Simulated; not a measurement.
# SnS2 (Berndtite-2T) (P-3m1): further runs

The runs below take SnS2 (Berndtite-2T) through elastic constants, Born charges and dielectric tensor, with PBEsol.

All numbers are computed with an electronic-structure code; they aren't measurements. Logs are shortened: lines on timing, memory, paths and dates and some standing lists are left out, and cuts for length are marked.

**1. The crystal as given**

Symmetry: P-3m1, No. 164, trigonal system. Conventional cell: a = 3.639 Å, b = 3.639 Å, c = 5.868 Å, α = 90.00°, β = 90.00°, γ = 120.00°. Sn (site symmetry -3m) has 6 S at 2.56 Å as nearest neighbours. S (site symmetry 3m) has 3 Sn at 2.56 Å as nearest neighbours.

**2. Elastic constants, PBEsol**

File input.yaml:

```yaml
crystal:
  lattice:
    - [3.639, 0.0, 0.0]
    - [-1.8195, 3.1514664444, 0.0]
    - [0.0, 0.0, 5.868]
  atoms:
    - { symbol: Sn, position: [0.0, 0.0, 0.0] }
    - { symbol: S, position: [0.6666666667, 0.3333333333, 0.75] }
    - { symbol: S, position: [0.3333333333, 0.6666666667, 0.25] }
hamiltonian:
  xc: pbesol
  pseudopotentials: { kind: paw }
kpoints:
  mp_grid: { grid: [6, 6, 4] }
scf:
  occupations: { method: fixed }
output:
  forces: true
  stress: true
elastic:
  mode: clamped_ion
  stencil: two_point
```

Potentials or basis: built-in PAW.

Run with:

```
> dft run input.yaml --threads 2 --pin off --max-ram 5632MiB --backend cpu --events-out ev --progress --plain --runs-dir out
```

The program printed:

```text
Warning: RAYON_NUM_THREADS=2 ignored (pool sized by the plan → 2); use --threads N
Engine: dft, x86_64-unknown-linux-gnu
Pseudopotentials: kind: paw
Pseudopotential: Sn, paw, valence charge 14, recommended cutoff 420 eV (normal), Sn.paw
Pseudopotential: S, paw, valence charge 6, recommended cutoff 420 eV (normal), S.paw
Functional definition: PBEsol
  exchange = pbesol_x
  correlation = pbesol_c
Crystal: 3 atoms, lattice volume = 67.295 Å³
Basis set: ecut = 420 eV, 1315 PW (Γ), exchange–correlation on 50×50×80 points (8 copies of the dense FFT grid, shifted against one another)
Bands: 17, of which v1, the nominal top of the filled ones, is band 13 counted from 1 (12 counted from 0)
Symmetry: 12 space group operations
Space group: P-3m1 (ITA 164), of the structure as read, at distance tolerance 4.1e-5 Å
k-points: 24 of 144
Non-local potential: Sn, projectors of the file, l = 0: 2, l = 1: 2, l = 2: 2, l = 3: 2
Non-local potential: S, projectors of the file, l = 0: 2, l = 1: 2, l = 2: 2
PAW form: soft (Blöchl's): semilocal exchange-correlation on the pseudo side does not see the compensation charge
PAW frozen core: Sn, regenerated for the run's functional, and the local potential with it (the file was generated under x = pbe(κ = 0.804, μ = 0.2195149727645171), c = pbe(β = 0.06672455060314922))
PAW frozen core: S, regenerated for the run's functional, and the local potential with it (the file was generated under x = pbe(κ = 0.804, μ = 0.2195149727645171), c = pbe(β = 0.06672455060314922))
PAW one-centre angular grid: Sn, 590 points (default); XC on 64 Gauss nodes
PAW one-centre angular grid: S, 110 points (default); XC on 64 Gauss nodes
Initial density: superposition of atomic densities (neutral atoms: chi_scale 0, normalization atom), corrected by the library's trained network
Initial wavefunctions: pseudopotential atomic-orbital guess
Functional: x = pbesol(κ = 0.804, μ = 0.12345679012345678), c = pbesol(β = 0.046)
SCF iter   1: F=—  HF=-7720.828926 eV  |F-HF|=—  |Δ(HF+E_count)|=         —  Δρ=4.77e-3  dr2=2.55e-2  ethr=1.77e-3  ⟨swp⟩=5.0  Hψ=1913  notcnv=0  defer=43
preconditioner: auto → Resta (q_TF=auto, 2.328 Å⁻¹)  ε∞=3.1  [insulator: Δε(μ)=1.322 eV  Ē_g=16.022 eV  n_scr=22 (ndim 8)  ℏωp=23.1 eV  f_vac=0.022  ε∞_Penn≈3.1]
SCF iter   2: F=—  HF=-7720.820914 eV  |F-HF|=—  |Δ(HF+E_count)|=   8.01e-3  Δρ=1.78e-3  dr2=2.44e-3  ethr=9.82e-5  ⟨swp⟩=2.2  Hψ=702  notcnv=0  defer=45
SCF iter   3: F=—  HF=-7720.820385 eV  |F-HF|=—  |Δ(HF+E_count)|=   5.29e-4  Δρ=4.79e-4  dr2=1.30e-4  ethr=9.37e-6  ⟨swp⟩=2.0  Hψ=771  notcnv=0  defer=45
SCF iter   4: F=—  HF=-7720.820411 eV  |F-HF|=—  |Δ(HF+E_count)|=   2.56e-5  Δρ=1.87e-4  dr2=2.21e-5  ethr=5.00e-7  ⟨swp⟩=2.0  Hψ=701  notcnv=0  defer=44
SCF iter   5: F=—  HF=-7720.820484 eV  |F-HF|=—  |Δ(HF+E_count)|=   7.36e-5  Δρ=2.63e-5  dr2=5.06e-7  ethr=8.51e-8  ⟨swp⟩=2.3  Hψ=549  notcnv=0  defer=3
SCF iter   6: F=—  HF=-7720.820483 eV  |F-HF|=—  |Δ(HF+E_count)|=   1.16e-6  Δρ=5.97e-6  dr2=2.38e-8  ethr=1.95e-9  ⟨swp⟩=2.8  Hψ=704  notcnv=0
SCF iter   7: F=—  HF=-7720.820483 eV  |F-HF|=—  |Δ(HF+E_count)|=   7.25e-8  Δρ=9.97e-7  dr2=1.10e-9  ethr=9.16e-11  ⟨swp⟩=2.0  Hψ=586  notcnv=0
SCF iter   8: F=—  HF=-7720.820483 eV  |F-HF|=—  |Δ(HF+E_count)|=   2.62e-9  Δρ=2.45e-7  dr2=4.79e-11  ethr=4.24e-12  ⟨swp⟩=2.9  Hψ=705  notcnv=0
SCF iter   9: F=—  HF=-7720.820483 eV  |F-HF|=—  |Δ(HF+E_count)|=  6.18e-11  Δρ=4.39e-8  dr2=1.75e-12  ethr=1.84e-13 (applied; sched 1.00e-12)  ⟨swp⟩=2.9  Hψ=707  notcnv=0
SCF iter  10: F=-7720.820483 eV  HF=-7720.820483 eV  |F-HF|=9.09e-13  |Δ(HF+E_count)|=  9.09e-13  Δρ=8.23e-9  dr2=3.33e-14  ethr=1.00e-12  ⟨swp⟩=7.0  Hψ=2119  notcnv=0
SCF 1 converged in 10 iterations: F = -7720.820483 eV  dr2 = 3.33e-14
Crystal: 3 atoms, lattice volume = 67.161 Å³
Symmetry: 4 space group operations
k-points: 47 of 144
Initial density: handed on by an earlier stage of this run
Initial wavefunctions: those handed on with the density
iter 1 solved again at ethr=1.09e-7 eV; its pass at ethr=3.10e-3 eV (dr2=2.84e-5 eV) is discarded
SCF iter   1: F=—  HF=-7720.819289 eV  |F-HF|=—  |Δ(HF+E_count)|=         —  Δρ=1.52e-4  dr2=2.36e-5  ethr=1.09e-7  ⟨swp⟩=3.3  Hψ=4362  notcnv=0  defer=92
preconditioner: auto → Resta (q_TF=auto, 2.329 Å⁻¹)  ε∞=3.1  [insulator: Δε(μ)=1.375 eV  Ē_g=16.048 eV  n_scr=22 (ndim 8)  ℏωp=23.1 eV  f_vac=0.019  ε∞_Penn≈3.1]
SCF iter   2: F=—  HF=-7720.819343 eV  |F-HF|=—  |Δ(HF+E_count)|=   5.38e-5  Δρ=7.08e-5  dr2=4.22e-6  ethr=9.08e-8  ⟨swp⟩=2.0  Hψ=969  notcnv=0  defer=50
SCF iter   3: F=—  HF=-7720.819341 eV  |F-HF|=—  |Δ(HF+E_count)|=   2.15e-6  Δρ=1.52e-5  dr2=1.96e-7  ethr=1.62e-8  ⟨swp⟩=2.0  Hψ=1041  notcnv=0  defer=17
SCF iter   4: F=—  HF=-7720.819342 eV  |F-HF|=—  |Δ(HF+E_count)|=   1.55e-6  Δρ=4.06e-6  dr2=1.52e-8  ethr=7.56e-10  ⟨swp⟩=2.3  Hψ=1169  notcnv=0  defer=2
SCF iter   5: F=—  HF=-7720.819342 eV  |F-HF|=—  |Δ(HF+E_count)|=   5.45e-9  Δρ=1.17e-6  dr2=9.16e-10  ethr=5.83e-11  ⟨swp⟩=2.3  Hψ=1243  notcnv=0  defer=2
SCF iter   6: F=—  HF=-7720.819342 eV  |F-HF|=—  |Δ(HF+E_count)|=   1.46e-9  Δρ=1.99e-7  dr2=4.10e-11  ethr=3.52e-12  ⟨swp⟩=2.0  Hψ=1116  notcnv=0  defer=2
SCF iter   7: F=—  HF=-7720.819342 eV  |F-HF|=—  |Δ(HF+E_count)|=  8.19e-11  Δρ=5.28e-8  dr2=2.56e-12  ethr=1.58e-13 (applied; sched 1.00e-12)  ⟨swp⟩=2.4  Hψ=1268  notcnv=0  defer=2
SCF iter   8: F=-7720.819342 eV  HF=-7720.819342 eV  |F-HF|=1.82e-12  |Δ(HF+E_count)|=  7.28e-12  Δρ=9.83e-9  dr2=8.85e-14  ethr=1.00e-12  ⟨swp⟩=3.3  Hψ=3400  notcnv=0
SCF 2 converged in 8 iterations: F = -7720.819342 eV  dr2 = 8.85e-14
Crystal: 3 atoms, lattice volume = 67.430 Å³
iter 1 solved again at ethr=6.73e-12 eV; its pass at ethr=3.10e-3 eV (dr2=1.75e-9 eV) is discarded
SCF iter   1: F=—  HF=-7720.821287 eV  |F-HF|=—  |Δ(HF+E_count)|=         —  Δρ=2.87e-6  dr2=1.76e-9  ethr=6.73e-12  ⟨swp⟩=3.7  Hψ=4691  notcnv=0  defer=50
preconditioner: auto → Resta (q_TF=auto, 2.328 Å⁻¹)  ε∞=3.1  [insulator: Δε(μ)=1.352 eV  Ē_g=16.027 eV  n_scr=22 (ndim 8)  ℏωp=23.1 eV  f_vac=0.020  ε∞_Penn≈3.1]
SCF iter   2: F=—  HF=-7720.821346 eV  |F-HF|=—  |Δ(HF+E_count)|=   5.92e-5  Δρ=1.38e-6  dr2=3.70e-10  ethr=6.73e-12  ⟨swp⟩=2.0  Hψ=1175  notcnv=0  defer=50
SCF iter   3: F=—  HF=-7720.821346 eV  |F-HF|=—  |Δ(HF+E_count)|=   3.65e-9  Δρ=2.21e-7  dr2=1.21e-11  ethr=1.42e-12  ⟨swp⟩=2.0  Hψ=1170  notcnv=0  defer=50
[... 22 lines left out ...]
SCF iter   6: F=-7720.821398 eV  HF=-7720.821398 eV  |F-HF|=4.55e-12  |Δ(HF+E_count)|=  1.82e-12  Δρ=5.18e-9  dr2=1.66e-14  ethr=1.00e-12  ⟨swp⟩=4.3  Hψ=1321  notcnv=0
SCF 5 converged in 6 iterations: F = -7720.821398 eV  dr2 = 1.66e-14
iter 1 solved again at ethr=2.69e-8 eV; its pass at ethr=3.10e-3 eV (dr2=7.00e-6 eV) is discarded
SCF iter   1: F=—  HF=-7720.820377 eV  |F-HF|=—  |Δ(HF+E_count)|=         —  Δρ=1.14e-4  dr2=7.27e-6  ethr=2.69e-8  ⟨swp⟩=3.0  Hψ=4422  notcnv=0  defer=82
preconditioner: auto → Resta (q_TF=auto, 2.328 Å⁻¹)  ε∞=3.1  [insulator: Δε(μ)=1.370 eV  Ē_g=16.037 eV  n_scr=22 (ndim 8)  ℏωp=23.1 eV  f_vac=0.019  ε∞_Penn≈3.1]
SCF iter   2: F=—  HF=-7720.820435 eV  |F-HF|=—  |Δ(HF+E_count)|=   5.84e-5  Δρ=5.81e-5  dr2=1.90e-6  ethr=2.69e-8  ⟨swp⟩=1.0  Hψ=799  notcnv=0  defer=50
SCF iter   3: F=—  HF=-7720.820435 eV  |F-HF|=—  |Δ(HF+E_count)|=   5.97e-7  Δρ=5.75e-6  dr2=1.88e-8  ethr=7.32e-9  ⟨swp⟩=2.3  Hψ=1123  notcnv=0  defer=16
SCF iter   4: F=—  HF=-7720.820435 eV  |F-HF|=—  |Δ(HF+E_count)|=   1.08e-8  Δρ=1.04e-6  dr2=8.36e-10  ethr=7.24e-11  ⟨swp⟩=2.1  Hψ=1156  notcnv=0  defer=16
SCF iter   5: F=—  HF=-7720.820435 eV  |F-HF|=—  |Δ(HF+E_count)|=  7.51e-10  Δρ=1.87e-7  dr2=2.47e-11  ethr=3.21e-12  ⟨swp⟩=2.0  Hψ=1136  notcnv=0  defer=16
SCF iter   6: F=—  HF=-7720.820435 eV  |F-HF|=—  |Δ(HF+E_count)|=  1.55e-11  Δρ=3.92e-8  dr2=1.23e-12  ethr=9.49e-14 (applied; sched 1.00e-12)  ⟨swp⟩=2.0  Hψ=1200  notcnv=0  defer=16
SCF iter   7: F=—  HF=-7720.820435 eV  |F-HF|=—  |Δ(HF+E_count)|=  2.73e-12  Δρ=1.30e-8  dr2=2.21e-13  ethr=1.00e-12  ⟨swp⟩=5.2  Hψ=3181  notcnv=0
SCF iter   8: F=-7720.820435 eV  HF=-7720.820435 eV  |F-HF|=4.55e-12  |Δ(HF+E_count)|=  3.64e-12  Δρ=3.55e-9  dr2=1.40e-14  ethr=1.00e-12  ⟨swp⟩=4.9  Hψ=2673  notcnv=0
SCF 6 converged in 8 iterations: F = -7720.820435 eV  dr2 = 1.40e-14
iter 1 solved again at ethr=3.32e-12 eV; its pass at ethr=3.10e-3 eV (dr2=8.63e-10 eV) is discarded
SCF iter   1: F=—  HF=-7720.820372 eV  |F-HF|=—  |Δ(HF+E_count)|=         —  Δρ=2.38e-6  dr2=9.01e-10  ethr=3.32e-12  ⟨swp⟩=3.4  Hψ=4553  notcnv=0  defer=50
preconditioner: auto → Resta (q_TF=auto, 2.328 Å⁻¹)  ε∞=3.1  [insulator: Δε(μ)=1.369 eV  Ē_g=16.037 eV  n_scr=22 (ndim 8)  ℏωp=23.1 eV  f_vac=0.019  ε∞_Penn≈3.1]
SCF iter   2: F=—  HF=-7720.820431 eV  |F-HF|=—  |Δ(HF+E_count)|=   5.94e-5  Δρ=1.20e-6  dr2=1.64e-10  ethr=3.32e-12  ⟨swp⟩=2.0  Hψ=1175  notcnv=0  defer=50
SCF iter   3: F=—  HF=-7720.820431 eV  |F-HF|=—  |Δ(HF+E_count)|=   1.39e-9  Δρ=2.47e-7  dr2=1.14e-11  ethr=6.30e-13 (applied; sched 1.00e-12)  ⟨swp⟩=2.9  Hψ=1427  notcnv=0  defer=50
SCF iter   4: F=—  HF=-7720.820431 eV  |F-HF|=—  |Δ(HF+E_count)|=  5.18e-11  Δρ=4.43e-8  dr2=6.56e-13  ethr=4.39e-14 (applied; sched 1.00e-12)  ⟨swp⟩=2.3  Hψ=1173  notcnv=0  defer=50
SCF iter   5: F=-7720.820431 eV  HF=-7720.820431 eV  |F-HF|=1.82e-12  |Δ(HF+E_count)|=    0.00e0  Δρ=1.15e-8  dr2=9.00e-14  ethr=1.00e-12  ⟨swp⟩=5.0  Hψ=2766  notcnv=0
SCF 7 converged in 5 iterations: F = -7720.820431 eV  dr2 = 9.00e-14
SCF converged after 10 iterations
Free energy (F): -7720.820483 eV
Harris-Foulkes:  -7720.820483 eV  (|F-HF|=9.09e-13)
Internal energy: -7720.820483 eV  (E = F + TS)
E sigma→0 (E₀):  -7720.820483 eV
Fermi energy:    6.582113 eV
--- Per-component energies (eV) ---
  E_band       = -117.889787
  E_kinetic    = 401.257609
  E_local      = -1581.106244  (includes V_loc(G=0)·N_el)
  E_nonlocal   = 29.188762
  E_hartree    = 838.428027
  E_xc         = -569.707827
  E_vxc        = -269.850703  (∫ρ·V_xc dr)
  E_paw        = -5239.631646  (= ΣΔE_a)
  E_vpaw       = -374.235263  (= ΣTr[D̂ρ^β])
  E_aug_tail   = 0.000002  (compensation charges beyond the density's cutoff)
  E_ewald      = -1599.657904
  E_core_change = 0.408738  (= ΣΔE_core)
  E_smearing   = -0.000000  (= −TS)
  E_closure    = 0.000000  (closes the sum)
  Σ components = -7720.820483   (vs F -7720.820483, Δ=0.00e0)
--- Forces (eV/Å), atoms counted from 1 ---
  atom   1  Sn    -0.00000000    -0.00000000     0.00000000
  atom   2  S     -0.00000000    -0.00000000    -0.09408241
  atom   3  S      0.00000000     0.00000000     0.09408241
  max |Σ_I F_I| component: 5.27e-31 eV/Å
--- Stress (GPa, compression-positive) ---
        1.181434       0.000000       0.000000
        0.000000       1.181434      -0.000000
        0.000000       0.000000       1.219675
  P = ⅓ Tr σ = 1.1942 GPa (11.942 kbar)
--- Band table (eV; the first three rows and the last of 24) ---
  k-point 0: bands = ["-14.3195", "-14.3195", "-14.2725", "-14.2437", "-14.2437", "-7.3334", "-5.2057", "0.8516", "5.9122", "5.9122", "6.1991", "6.1991", "6.5821", "8.4465", "10.0813", "11.9225", "11.9225"]
  k-point 1: bands = ["-14.3195", "-14.3195", "-14.2723", "-14.2437", "-14.2437", "-7.2529", "-5.3944", "1.3321", "5.5393", "5.8608", "5.8608", "6.2771", "6.2771", "9.1649", "10.1281", "11.7853", "11.7853"]
  k-point 2: bands = ["-14.3195", "-14.3195", "-14.2722", "-14.2437", "-14.2437", "-7.1580", "-5.5896", "1.9779", "4.5780", "5.8240", "5.8240", "6.3410", "6.3410", "9.6411", "10.1658", "11.6566", "11.6566"]
  k-point 23: bands = ["-14.3445", "-14.3445", "-14.2434", "-14.2434", "-14.2172", "-4.7495", "-4.7495", "-0.6434", "2.4024", "2.4024", "2.8976", "6.2160", "6.2160", "9.6195", "11.8248", "11.8248", "13.5816"]
--- Elastic constants: 3 strain directions × 2 members + reference (group order 12) ---
  dense FFT box of the reference and of every strained cell: 25×25×40
  strains applied: 11, 33, 23; error gains: componentwise 1.00 (the most a stress slope's error grows in a printed constant), spectral 1.41 (1 for all six strains in a standard setting)
  C = ∂σ_k/∂η_j (tension-positive GPa; Voigt order 11 22 33 23 13 12):
       152.332     55.649     58.417     -6.012     -0.000      0.000
        55.649    152.332     58.417      6.012      0.000     -0.000
        58.463     58.463    124.109     -0.000      0.000      0.000
        -6.007      6.007     -0.000     46.487      0.000      0.000
        -0.000      0.000      0.000     -0.000     46.487     -6.007
         0.000      0.000      0.000      0.000     -6.012     48.342
  reference stress σ⁰ (GPa):     -1.181     -1.181     -1.220      0.000     -0.000     -0.000
  C* (energy form; C + prestress term) asymmetry max|C*_kj − C*_jk| = 7.903e-3 GPa — a small one proves nothing (zero by symmetry where the batch's group is 432, −43m or m−3m); a large one is finite-difference/SCF noise where every solve meets its electron count
  moduli (Voigt/Reuss/Hill, GPa): K = 85.98/85.34/85.66   G = 45.35/44.27/44.81   E = 114.46   ν = 0.277
  mechanically stable: yes (min eigenvalue of sym C = 41.33 GPa)
  strain η (Voigt 11):  stress-route row diagonal C_11 = 152.33 GPa, energy-path curvature d²(F+E_count+ΔE)/dδ²/Ω₀ = 152.45 GPa
         δ    σ_11 (GPa)             F (eV)   n_scf  n_hpsi   n_pw
    -2.000e-3      -1.4885       -7720.8193421       8   15464   1338
     2.000e-3      -0.8792       -7720.8213459       5   12461   1340
  strain η (Voigt 33):  stress-route row diagonal C_33 = 124.11 GPa, energy-path curvature d²(F+E_count+ΔE)/dδ²/Ω₀ = 124.04 GPa
         δ    σ_33 (GPa)             F (eV)   n_scf  n_hpsi   n_pw
    -2.000e-3      -1.4685       -7720.8193304       9    9314   1338
     2.000e-3      -0.9721       -7720.8213982       6    6897   1350
  strain η (Voigt 23):  stress-route row diagonal C_44 = 46.49 GPa, energy-path curvature d²(F+E_count+ΔE)/dδ²/Ω₀ = 47.10 GPa
         δ    σ_23 (GPa)             F (eV)   n_scf  n_hpsi   n_pw
    -2.000e-3      -0.0931       -7720.8204347       8   16578   1338
     2.000e-3       0.0929       -7720.8204311       5   11992   1338
```

Run time: 3 s. Hardware: 2 threads of AMD EPYC 9R45 (Zen 5), shared host; peak memory 0.4 GiB.

Results:

| Property | Result |
| --- | --- |
| Free energy | -7720.8205 eV |
| Pressure | 1.2 GPa |
| Largest force | 0.094 eV/Å |
| Band gap on the k mesh | 1.37 eV, indirect (least direct gap 1.86 eV) |
| Voigt bulk modulus | 86 GPa |

Forces in eV/Å, atoms in the order of the input:
```
Sn   0.000  0.000  0.000
S    0.000  0.000 -0.094
S    0.000  0.000  0.094
```

Levels at points of the mesh, in eV from the valence-band top:
```tsv
k point	band 10	band 11	band 12	band 13	band 14	band 15	band 16	band 17
(0.00, 0.00, 0.00)	-0.67	-0.38	-0.38	0.00	1.86	3.50	5.34	5.34
(0.00, 0.00, -0.50)	-0.76	-0.76	-0.24	-0.24	3.06	3.58	5.07	5.07
(0.00, -0.50, 0.00)	-2.81	-2.62	-1.09	-0.31	1.64	4.33	5.77	6.04
(0.00, -0.50, -0.50)	-2.45	-1.85	-0.77	-0.67	1.42	4.54	5.40	6.22
```

Elastic tensor in Voigt notation (GPa, ions clamped, in the Cartesian axes of the cell as first typed):
```
152  56  58  -6   0   0
 56 152  58   6   0   0
 58  58 124   0   0   0
 -6   6   0  46   0   0
  0   0   0   0  46  -6
  0   0   0   0  -6  48
```

Caveat: spin-orbit coupling is left out, which moves the levels of the heavy elements; this functional lacks dispersion, which binds the layers, so the pressure and a relaxed spacing across them are unreliable; the PAW data sets come from PBE, with cores solved anew for the run's functional, which leaves a small shift of forces and pressure. A k mesh can miss the band edges.

**3. Born charges and dielectric tensor, PBEsol**

input.yaml: that of step 2 with these lines changed.

```diff
@@ -13,3 +13,3 @@
 kpoints:
-  mp_grid: { grid: [6, 6, 4] }
+  mp_grid: { grid: [8, 8, 5] }
 scf:
@@ -17,6 +17,4 @@
 output:
-  forces: true
-  stress: true
-elastic:
-  mode: clamped_ion
-  stencil: two_point
+  eigenvalues: true
+dielectric:
+  method: response
```

Potentials or basis: built-in PAW.

Run with:

```
> dft run input.yaml --threads 2 --pin off --max-ram 5632MiB --backend cpu --events-out ev --progress --plain --runs-dir out
```

The program printed:

```text
Warning: RAYON_NUM_THREADS=2 ignored (pool sized by the plan → 2); use --threads N
[... 7 set-up lines as earlier in the session ...]
Crystal: 3 atoms, lattice volume = 67.295 Å³
Basis set: ecut = 420 eV, 1315 PW (Γ), exchange–correlation on 50×50×80 points (8 copies of the dense FFT grid, shifted against one another)
Bands: 17, of which v1, the nominal top of the filled ones, is band 13 counted from 1 (12 counted from 0)
[... 1 set-up line as earlier in the session ...]
k-points: 93 of 320 (irreducible under 2 space group operations, time reversal used)
[... 10 set-up lines as earlier in the session ...]
[... 43 lines left out ...]
  E_core_change = 0.408738  (= ΣΔE_core)
  E_smearing   = -0.000000  (= −TS)
  E_closure    = -0.000000  (closes the sum)
  Σ components = -7720.826451   (vs F -7720.826451, Δ=0.00e0)
--- Band table (eV; the first three rows and the last of 93) ---
  k-point 0: bands = ["-14.3186", "-14.3186", "-14.2709", "-14.2424", "-14.2424", "-7.3350", "-5.2081", "0.8505", "5.9101", "5.9101", "6.1969", "6.1969", "6.5802", "8.4454", "10.0806", "11.9218", "11.9218"]
  k-point 1: bands = ["-14.3186", "-14.3186", "-14.2708", "-14.2424", "-14.2424", "-7.2807", "-5.3381", "1.1717", "5.8278", "5.8724", "5.8724", "6.2529", "6.2529", "8.9847", "10.1134", "11.8261", "11.8261"]
  k-point 2: bands = ["-14.3186", "-14.3186", "-14.2707", "-14.2424", "-14.2424", "-7.1791", "-5.5538", "1.8291", "4.7752", "5.8283", "5.8283", "6.3271", "6.3271", "9.5565", "10.1596", "11.6801", "11.6801"]
  k-point 92: bands = ["-14.3683", "-14.3116", "-14.2604", "-14.2385", "-14.2083", "-5.3823", "-4.6284", "-0.2519", "2.2164", "2.9693", "3.7867", "5.6750", "6.2432", "9.3499", "11.7000", "12.5507", "13.3787"]
--- Dielectric response (ions clamped): 3 representative field directions + reference, inside a basis on a mesh of 1152 k-points (Σ response iterations 18) ---
  ε∞ (high-frequency dielectric tensor):
        8.724493    -0.000000     0.000000
        0.000000     8.724493    -0.000000
        0.000000     0.000000     6.444407
  Born effective charges Z* (e; rows j = field, columns β = displacement):
    site 0:
         4.90562    0.00000    0.00000
         0.00000    4.90562   -0.00000
         0.00000   -0.00000    1.84982
    site 1:
        -2.45281   -0.00000   -0.00000
        -0.00000   -2.45281    0.00000
        -0.00000    0.00000   -0.92491
    site 2:
        -2.45281   -0.00000   -0.00000
        -0.00000   -2.45281    0.00000
        -0.00000    0.00000   -0.92491
  Z* charge neutrality: 1.634e-3 e pre-enforcement
  solved inside a basis spanned on kpoints, on 12×12×8 k-points, its susceptibility summed on 18×18×10: ε∞ is read to err by 2.5e-2, Z* by 1.9e-2 e (field_mesh: kpoints solves on kpoints); Z* is corrected for what the basis lacks
```

It took 33 s on 2 threads of AMD EPYC 9R45 (Zen 5), shared host; peak memory 1.3 GiB.

Results:

| Property | Result |
| --- | --- |
| Free energy | -7720.8265 eV |
| Band gap on the k mesh | 1.37 eV, indirect (least direct gap 1.87 eV) |
| Electronic dielectric tensor (diagonal) | 8.72, 8.72, 6.44 |
| Born charges (mean of the diagonal) | Sn +3.89; S -1.94 e |

Levels at points of the mesh, in eV from the valence-band top:
```tsv
k point	band 11	band 12	band 13	band 14	band 15	band 16
(0.00, 0.00, 0.00)	-0.38	-0.38	0.00	1.87	3.50	5.34
(0.00, -0.50, 0.00)	-2.62	-1.09	-0.31	1.64	4.33	5.77
(-0.50, 0.00, 0.00)	-2.62	-1.09	-0.31	1.64	4.33	5.77
```

Electronic dielectric tensor:
```
8.72 0.00 0.00
0.00 8.72 0.00
0.00 0.00 6.44
```

Born effective charge tensors (e):
atom 1, Sn
```
4.91 0.00 0.00
0.00 4.91 0.00
0.00 0.00 1.85
```
atom 2, S
```
-2.45  0.00  0.00
 0.00 -2.45  0.00
 0.00  0.00 -0.92
```
atom 3, S
```
-2.45  0.00  0.00
 0.00 -2.45  0.00
 0.00  0.00 -0.92
```

Caveat: odd divisions of the mesh miss points on the zone boundary, where band edges often lie, so the gap on the mesh can be too wide; spin-orbit coupling is left out, which moves the levels of the heavy elements; this functional lacks dispersion, which binds the layers, so the pressure and a relaxed spacing across them are unreliable; the PAW data sets come from PBE, with cores solved anew for the run's functional, which leaves a small shift of forces and pressure. A k mesh can miss the band edges.
